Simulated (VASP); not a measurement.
Runs of VASP 6.6.1 on In2Au. The structure is cubic, space group Fm-3m (No. 225). Conventional cell: a = 6.502 Å, b = 6.502 Å, c = 6.502 Å, α = 90.00°, β = 90.00°, γ = 90.00°. Au (site symmetry m-3m) is surrounded by 8 In at 2.82 Å. In (site symmetry -43m) has 4 Au at 2.82 Å as nearest neighbours. 

| level | gap on the mesh (eV) | pressure (GPa) | relaxed volume (Å³/atom) |
| --- | --- | --- | --- |
| vdW-DF-cx | none | 0.0 | 23.78 |
| BEEF-vdW | none | 0.0 | (a) |
| vdW-DF2 | none | 0.0 | 29.54 |
| optPBE-vdW | none | -0.1 | (b) |
| optB86b-vdW | none | 0.0 | (c) |
| optB88-vdW | none | 0.0 | 25.14 |
| rev-vdW-DF2 | none | 0.0 | 24.52 |
| vdW-DF | none | 0.0 | 27.21 |

Alike in all rows: task relaxation of cell and atoms; potentials or basis VASP PAW PBE potentials, release 64 (Au, In_d); no spin polarisation; cell relaxed; k mesh 7 × 7 × 7; cutoff (eV) 600; smearing fermi-dirac 0.05 eV.

Task: Fill in the values left out.

Result: (a) 26.37; (b) 25.67; (c) 24.36.

Caveats: the PAW data sets were made with another functional, which shifts forces and pressure a little; the volume moved by over 15 % at a fixed basis, so the end points are rough (some runs); the volume moved by +15 % from the deposited cell, more than functionals usually miss (some runs); the volume moved by +29 % from the deposited cell, more than functionals usually miss (some runs); the volume moved by +12 % from the deposited cell, more than functionals usually miss (some runs); the volume moved by +19 % from the deposited cell, more than functionals usually miss (some runs).

A k mesh can miss the band edges, and the runs leave out spin-orbit coupling on Au, In.

A gap of «none» marks a metal or a gap under the smearing width.

Runs at the PBE level aren't shown here.

Timing: 8 timed runs behind this (inputs of 3 atoms) needed 4.6 to 8.1 min of wall time each (median 6.6 min), on one MPI rank of Intel Xeon 6975P-C (Granite Rapids). For example: optB86b-vdW cell relaxation, 4.6 min; vdW-DF-cx cell relaxation, 5.2 min; optB88-vdW cell relaxation, 6.4 min; vdW-DF2 cell relaxation, 6.8 min; rev-vdW-DF2 cell relaxation, 7.4 min; vdW-DF cell relaxation, 8.1 min. Launch command: `mpirun -np 1 vasp_std > vasp.out`. Each time covers all that its run computed. The hosts were shared with other jobs.
